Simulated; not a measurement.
# CuAgO2 (C2/m): one cell under locks on the spin

Task: run CuAgO2 (C2/m) at one cell with the spin set up in several ways. Cell and atoms stay fixed.

Computed with an electronic-structure code (DFT PBEsol+U (U_eff = 1 eV on Cu d), plane waves, PAW, unless a step's input says otherwise).

### Step 1. Starting point

It takes space group C2/m (No. 12, monoclinic). The conventional cell has a = 6.076 Å, b = 2.809 Å, c = 5.873 Å, α = 90.00°, β = 107.99°, γ = 90.00°. Cu (site symmetry 2/m) has 4 O at 1.87 Å as nearest neighbours. Around Ag (site symmetry 2/m) lie 2 O at 2.21 Å. O (site symmetry m) has 2 Cu at 1.87 Å and 1 Ag at 2.21 Å as nearest neighbours.

Structure file:

```xyz
8
Lattice="3.0378 -1.4044 0.0000 6.0756 2.8088 0.0000 -1.8135 0.0000 5.5858" Properties=species:S:1:pos:R:3 pbc="T T T"
Cu    2.1310    0.0000    2.7929
Ag    0.0000    0.0000    0.0000
O    -0.3824    0.0000    3.9045
O     4.6445    0.0000    1.6813
Cu    5.1688    1.4044    2.7929
Ag    3.0378    1.4044    0.0000
O     2.6554    1.4044    3.9045
O     7.6823    1.4044    1.6813
```

The runs: ferromagnetic start, free, symmetry kept, no search; ferromagnetic start, free, natural orbitals of the symmetric run filled by rank; antiferromagnetic start, free; no spin polarisation; total moment held at first, then free, 2.00 μB per cell; total moment locked, 1.00 μB per cell.

### Step 2. Ferromagnetic start, free, symmetry kept, no search

Contents of input.yaml:

```yaml
crystal:
  lattice:
    - [3.03780056, -1.40440026, 0.0]
    - [6.07560112, 2.80880052, 0.0]
    - [-1.81353033, 0.0, 5.58578103]
  atoms:
    - { symbol: Cu, position: [0.5, 0.25, 0.5], spin: 2.0 }
    - { symbol: Ag, position: [0.0, 0.0, 0.0] }
    - { symbol: O, position: [0.1457, 0.07285, 0.699] }
    - { symbol: O, position: [0.8543, 0.42715, 0.301] }
    - { symbol: Cu, position: [0.5, 0.75, 0.5], spin: 2.0 }
    - { symbol: Ag, position: [0.0, 0.5, 0.0] }
    - { symbol: O, position: [0.1457, 0.57285, 0.699] }
    - { symbol: O, position: [0.8543, 0.92715, 0.301] }
basis:
  ecutwfc: 420
  ecutrho_ratio: 4
kpoints:
  mp_grid: { grid: [7, 4, 4] }
hamiltonian:
  xc: pbesol
  hubbard:
    sites: [{ site: 0, l: d, u_eff: 1.0 }, { site: 4, l: d, u_eff: 1.0 }]
scf:
  occupations: { method: gaussian, width: 0.05 }
  lower_state_search: "off"
  max_iter: 150
output:
  forces: true
  stress: true
  eigenvalues: true
  populations: true
  hubbard: { sites: [{ site: 0, l: d }, { site: 4, l: d }] }
magnetization:
  spin_polarized: true
```

On the command line:

```console
> dft run input.yaml --threads 4 --pin off --max-ram 6144MiB --backend cpu --events-out ev --progress --plain --runs-dir out
```

What it wrote (excerpt; [...] marks lines left out):

```text
Warning: RAYON_NUM_THREADS=4 ignored (pool sized by the plan → 4); use --threads N
Cu: projections on atomic orbitals take those of the free atom [Ne] 3s2 3p6 3d10 4s1, of charge +0.00 (hamiltonian.pseudopotentials.projection_atoms); the dataset's partial waves leave at most 2.0e-6 of an orbital's norm unspanned inside its sphere
Ag: projections on atomic orbitals take those of the free atom [Ar 3d10] 4s2 4p6 4d10 5s1, of charge +0.00 (hamiltonian.pseudopotentials.projection_atoms); the dataset's partial waves leave at most 1.2e-5 of an orbital's norm unspanned inside its sphere
O: projections on atomic orbitals take those of the free atom [He] 2s2 2p4, of charge +0.00 (hamiltonian.pseudopotentials.projection_atoms); the dataset's partial waves leave at most 1.9e-8 of an orbital's norm unspanned inside its sphere
[...]
Pseudopotentials: kind: paw
Pseudopotential: Cu, paw, valence charge 19, recommended cutoff 420 eV (normal), Cu.paw
Pseudopotential: Ag, paw, valence charge 19, recommended cutoff 420 eV (normal), Ag.paw
Pseudopotential: O, paw, valence charge 6, recommended cutoff 420 eV (normal), O.paw
Functional definition: PBEsol
[...]
Crystal: 8 atoms, lattice volume = 95.322 Å³
Basis set: ecut = 420 eV, 1883 PW (Γ), exchange–correlation on 48×90×80 points (8 copies of the dense FFT grid, shifted against one another)
Bands: 63, of which v1, the nominal top of the filled ones, is band 50 counted from 1 (49 counted from 0)
Symmetry: 4 space group operations
Space group: C2/m (ITA 12), of the structure as read, at distance tolerance 4.6e-5 Å
[...]
WARN: the starting moments were not kept: the SCF closed with an absolute magnetisation of 1.4e-5 μB, where they sum to 4 μB in size (2 sites). That is at most 0.1 of that sum. Measured as dr2_m measures the in/out step, that magnetisation stands 3.3e-11 eV from none, at or under the [...]
       -3.567365       0.011066       2.135992
        0.011066      -2.634733       0.011705
        2.135992       0.011705      -5.380904
  P = ⅓ Tr σ = -3.8610 GPa (-38.610 kbar)
--- Band table (eV; the first three rows and the last of 116) ---
[...]
Occupation matrices written to <dir>
--- Löwdin populations: 8 sites ---
  site symbol       q [e]    m [muB]
     0     Cu     17.8280    -0.0000
     1     Ag     18.3244     0.0000
     2      O      6.8134     0.0000
     3      O      6.8134     0.0000
     4     Cu     17.8280    -0.0000
     5     Ag     18.3244     0.0000
     6      O      6.8134     0.0000
     7      O      6.8134     0.0000
  spilling = 0.004415 (of n_electrons = 100.000000)
--- Occupation matrices: 2 shells (run DFT+U table (all-electron-ortho-atomic); ε = 3.65e-4) ---
  Cu0 d_3D: site group C2h (2/m); on the run's cell Ci (-1)
  Cu0 d_3D up     Tr n = 4.6252  λ = 0.672 0.972 0.991 0.994 0.996  [yz 0.83 Bg(1.00)/Ag(1.00) | x2-y2 0.64 Ag(1.00)/Ag(1.00) | xy 0.83 Bg(1.00)/Ag(1.00) | z2 0.77 Ag(1.00)/Ag(1.00) | xz 0.61 Ag(1.00)/Ag(1.00)]
  Cu0 d_3D dn     Tr n = 4.6252  λ = 0.672 0.972 0.991 0.994 0.996  [yz 0.83 Bg(1.00)/Ag(1.00) | x2-y2 0.64 Ag(1.00)/Ag(1.00) | xy 0.83 Bg(1.00)/Ag(1.00) | z2 0.77 Ag(1.00)/Ag(1.00) | xz 0.61 Ag(1.00)/Ag(1.00)]
  Cu4 d_3D: site group C2h (2/m); on the run's cell Ci (-1)
  Cu4 d_3D up     Tr n = 4.6252  λ = 0.672 0.972 0.991 0.994 0.996  [yz 0.83 Bg(1.00)/Ag(1.00) | x2-y2 0.64 Ag(1.00)/Ag(1.00) | xy 0.83 Bg(1.00)/Ag(1.00) | z2 0.77 Ag(1.00)/Ag(1.00) | xz 0.61 Ag(1.00)/Ag(1.00)]
  Cu4 d_3D dn     Tr n = 4.6252  λ = 0.672 0.972 0.991 0.994 0.996  [yz 0.83 Bg(1.00)/Ag(1.00) | x2-y2 0.64 Ag(1.00)/Ag(1.00) | xy 0.83 Bg(1.00)/Ag(1.00) | z2 0.77 Ag(1.00)/Ag(1.00) | xz 0.61 Ag(1.00)/Ag(1.00)]
  Tr n, λ and their labels are of the run-group-symmetrised matrices; stabiliser: 8 of 8 elements of G0×{1,Θ} (closed), max defect 2.7e-6 at τ = 7.7e-5
```

Wall time 39 s (4 threads of Arm Neoverse N1, shared host); peak memory 0.92 GiB.

It ends with no gap, pressure -3.9 GPa, no moment over 0.05 μB in any sphere, largest force component 0.33 eV/Å, 4 symmetry operations imposed.

The shells' filling, with natural orbitals sorted by occupation:

```
         shell  channel  electrons  over 0.8  0.2 to 0.8  under 0.2
Cu 3d (atom 1)       up       4.63         4           1          0
Cu 3d (atom 1)     down       4.63         4           1          0
```

### Step 3. Ferromagnetic start, free, natural orbitals of the symmetric run filled by rank

input.yaml: that of step 2 with these lines changed.

```diff
@@ -22,3 +22,35 @@
   hubbard:
-    sites: [{ site: 0, l: d, u_eff: 1.0 }, { site: 4, l: d, u_eff: 1.0 }]
+    sites:
+      - { site: 0, l: d, u_eff: 1.0, starting_ns: [{ spin: up, occupation_matrix: s0up }, { spin: down, occupation_matrix: s0down }] }
+      - { site: 4, l: d, u_eff: 1.0, starting_ns: [{ spin: up, occupation_matrix: s4up }, { spin: down, occupation_matrix: s4down }] }
+    occupation_matrices:
+      s0up:
+        matrix:
+          - [0.97, 0.0, 0.0, 0.0, 0.0]
+          - [0.0, 0.97, 0.0, 0.0, 0.0]
+          - [0.0, 0.0, 0.97, 0.0, 0.0]
+          - [0.0, 0.0, 0.0, 0.97, 0.0]
+          - [0.0, 0.0, 0.0, 0.0, 0.97]
+      s0down:
+        matrix:
+          - [0.93238, 0.10701, 7.0e-05, 0.15125, 0.00016]
+          - [0.10701, 0.66565, -0.0002, -0.43018, -0.00045]
+          - [7.0e-05, -0.0002, 0.17878, -0.00028, 0.35444]
+          - [0.15125, -0.43018, -0.00028, 0.36197, -0.00063]
+          - [0.00016, -0.00045, 0.35444, -0.00063, 0.81122]
+      s4up:
+        matrix:
+          - [0.97, 0.0, 0.0, 0.0, 0.0]
+          - [0.0, 0.97, 0.0, 0.0, 0.0]
+          - [0.0, 0.0, 0.97, 0.0, 0.0]
+          - [0.0, 0.0, 0.0, 0.97, 0.0]
+          - [0.0, 0.0, 0.0, 0.0, 0.97]
+      s4down:
+        matrix:
+          - [0.93238, 0.10701, 7.0e-05, 0.15125, 0.00016]
+          - [0.10701, 0.66565, -0.0002, -0.43018, -0.00045]
+          - [7.0e-05, -0.0002, 0.17878, -0.00028, 0.35444]
+          - [0.15125, -0.43018, -0.00028, 0.36197, -0.00063]
+          - [0.00016, -0.00045, 0.35444, -0.00063, 0.81122]
+    ns_hold: { iters: 10 }
 scf:
@@ -33,2 +65,6 @@
   hubbard: { sites: [{ site: 0, l: d }, { site: 4, l: d }] }
+  write_density: true
+  write_potential: true
+  elf: true
+  volumetric_format: npy
 magnetization:
```

The typed matrices put 0.97 on the chosen orbitals and 0.02 on the others, and are held for 10 cycles.

On the command line:

```console
> dft run input.yaml --threads 4 --pin off --max-ram 6144MiB --backend cpu --events-out ev --progress --plain --runs-dir out
```

What it wrote (excerpt; [...] marks lines left out):

```text
Warning: RAYON_NUM_THREADS=4 ignored (pool sized by the plan → 4); use --threads N
Cu: projections on atomic orbitals take those of the free atom [Ne] 3s2 3p6 3d10 4s1, of charge +0.00 (hamiltonian.pseudopotentials.projection_atoms); the dataset's partial waves leave at most 2.0e-6 of an orbital's norm unspanned inside its sphere
Ag: projections on atomic orbitals take those of the free atom [Ar 3d10] 4s2 4p6 4d10 5s1, of charge +0.00 (hamiltonian.pseudopotentials.projection_atoms); the dataset's partial waves leave at most 1.2e-5 of an orbital's norm unspanned inside its sphere
O: projections on atomic orbitals take those of the free atom [He] 2s2 2p4, of charge +0.00 (hamiltonian.pseudopotentials.projection_atoms); the dataset's partial waves leave at most 1.9e-8 of an orbital's norm unspanned inside its sphere
[...]
[... 3 set-up lines as earlier in the session ...]
[...]
WARN: the starting moments were not kept: the SCF closed with an absolute magnetisation of 7.3e-6 μB, where they sum to 4 μB in size (2 sites). That is at most 0.1 of that sum. Measured as dr2_m measures the in/out step, that magnetisation stands 1.0e-11 eV from none, at or under the [...]
  specified occupation → Cu0 d_3D up: matrix, ‖Δ‖_F = 0.3012, Tr Δ = +0.2248, displaced = 0.1859, d_λ = 0.3012; orbital distance = 0.0000
  specified occupation → Cu0 d_3D dn: matrix, ‖Δ‖_F = 1.1540, Tr Δ = -1.6752, displaced = 0.8376, d_λ = 1.1540; orbital distance = 0.0059
  Cu4 d_3D: site group C2h (2/m); on the run's cell Ci (-1)
  Cu4 d_3D up     Tr n = 4.6252  λ = 0.672 0.972 0.991 0.994 0.996  [yz 0.83 Bg(1.00)/Ag(1.00) | x2-y2 0.64 Ag(1.00)/Ag(1.00) | xy 0.83 Bg(1.00)/Ag(1.00) | z2 0.77 Ag(1.00)/Ag(1.00) | xz 0.61 Ag(1.00)/Ag(1.00)]
  Cu4 d_3D dn     Tr n = 4.6252  λ = 0.672 0.972 0.991 0.994 0.996  [yz 0.83 Bg(1.00)/Ag(1.00) | x2-y2 0.64 Ag(1.00)/Ag(1.00) | xy 0.83 Bg(1.00)/Ag(1.00) | z2 0.77 Ag(1.00)/Ag(1.00) | xz 0.61 Ag(1.00)/Ag(1.00)]
  specified occupation → Cu4 d_3D up: matrix, ‖Δ‖_F = 0.3012, Tr Δ = +0.2248, displaced = 0.1859, d_λ = 0.3012; orbital distance = 0.0000
  specified occupation → Cu4 d_3D dn: matrix, ‖Δ‖_F = 1.1540, Tr Δ = -1.6752, displaced = 0.8376, d_λ = 1.1540; orbital distance = 0.0059
  Tr n, λ and their labels are of the run-group-symmetrised matrices; stabiliser: 8 of 8 elements of G0×{1,Θ} (closed), max defect 2.8e-6 at τ = 1.3e-4
```

Wall time 47 s (4 threads of Arm Neoverse N1, shared host); peak memory 0.92 GiB.

End state: no gap, pressure -3.9 GPa, no moment over 0.05 μB in any sphere, largest force component 0.33 eV/Å, 4 symmetry operations imposed. The program reports that the typed filling wasn't kept.

The shells' filling, with natural orbitals sorted by occupation:

```
         shell  channel  electrons  over 0.8  0.2 to 0.8  under 0.2
Cu 3d (atom 1)       up       4.63         4           1          0
Cu 3d (atom 1)     down       4.63         4           1          0
```

Density in a lattice plane of the grid's cell (edges 6.69 and 5.87 Å, at 0.000 of the third edge), which holds Ag.

Ten even steps from ' ' (0.06 e/Å³) to '@' (21.11 e/Å³):
```
**==..              --++**==..              --++
::..                ..::::..                ..::
                                                
                                                
    ......                  ......              
    ......                  ......              
                                                
                                                
                                                
                                                
                                                
                ......                  ......  
                ......                  ......  
                                                
                                                
::::..                ..::::..                ..
**++--              ..==**++--              ..==
@@##--              --##@@##--              --##
```
Columns run along the first of these edges and rows up along the second, over one cell in 24 and 18 even steps from the bottom left corner. Atoms in the plane (fractional): Ag at (0.00, 0.00), Ag at (0.50, 0.00).

ELF in the same plane.

Ten even steps from ' ' (0.04) to '@' (0.87):
```
%%##++::..      ::==**##%%##++::..      ::==**##
++--........    ..--++++++--........    ..--++++
....::++**++::    ::::::....::++**++::    ::::::
..++%%@@%%%%==..        ..++%%@@%%%%==..        
**%%@@%%@@@@**..      ::**%%@@%%@@@@**..      ::
##%%%%%%@@%%++..      --##%%%%%%@@%%++..      --
++%%%%@@%%**::        ::++%%%%@@%%**::        ::
::==++++==::          ..::==++++==::          ..
  ......          ......  ......          ......
::..          ::==++++==::..          ::==++++==
++::        ::**%%@@%%%%++::        ::**%%@@%%%%
##--      ..++%%@@%%%%%%##--      ..++%%@@%%%%%%
**::      ..**@@@@%%@@%%**::      ..**@@@@%%@@%%
..        ..==%%%%@@%%++..        ..==%%%%@@%%++
..::::::    ::++**++::....::::::    ::++**++::..
++++++--..    ........--++++++--..    ........--
%%##**==::      ..::++##%%##**==::      ..::++##
@@%%**==::      ::==**%%@@%%**==::      ::==**%%
```
Columns run along the first of these edges and rows up along the second, over one cell in 24 and 18 even steps from the bottom left corner. Atoms in the plane (fractional): Ag at (0.00, 0.00), Ag at (0.50, 0.00).

Both are smooth fields of the valence electrons: close to the nuclei they are not physical.

Outside the cores ELF peaks at 0.87 beside O, off the lines to its neighbours, 0.5 Å from O; 0.84 in the shell around O, 0.6 Å from O.

ELF in the plane through atom 1 (Cu) and two of its nearest O neighbours, 7.2 Å on a side, that atom in the middle and its first bond to the right.

Values, 10 rows by 13 columns:
```
0.19 0.78 0.39 0.80 0.15 0.11 0.21 0.18 0.10 0.12 0.12 0.14 0.07
0.22 0.17 0.36 0.19 0.08 0.36 0.42 0.12 0.13 0.35 0.36 0.16 0.08
0.71 0.21 0.62 0.59 0.26 0.73 0.66 0.62 0.08 0.26 0.32 0.17 0.08
0.72 0.13 0.19 0.17 0.14 0.66 0.76 0.25 0.05 0.12 0.09 0.08 0.19
0.05 0.12 0.77 0.71 0.60 0.18 0.47 0.19 0.67 0.75 0.81 0.12 0.21
0.21 0.12 0.81 0.75 0.67 0.19 0.47 0.18 0.60 0.71 0.77 0.12 0.05
0.19 0.08 0.09 0.12 0.05 0.25 0.76 0.66 0.14 0.17 0.19 0.13 0.72
0.08 0.17 0.32 0.26 0.08 0.62 0.66 0.73 0.26 0.59 0.62 0.21 0.71
0.08 0.16 0.36 0.35 0.13 0.12 0.42 0.36 0.08 0.19 0.36 0.17 0.22
0.07 0.14 0.12 0.12 0.10 0.18 0.21 0.11 0.15 0.80 0.39 0.78 0.19
```
Atoms in the plane (Å from the middle): O (-1.9, 0.0), Cu (-2.1, 1.8), O (0.2, -1.8), Cu (0.0, 0.0), O (-0.2, 1.8), Cu (2.1, -1.8), O (1.9, 0.0).

[end of part 1 of 2]
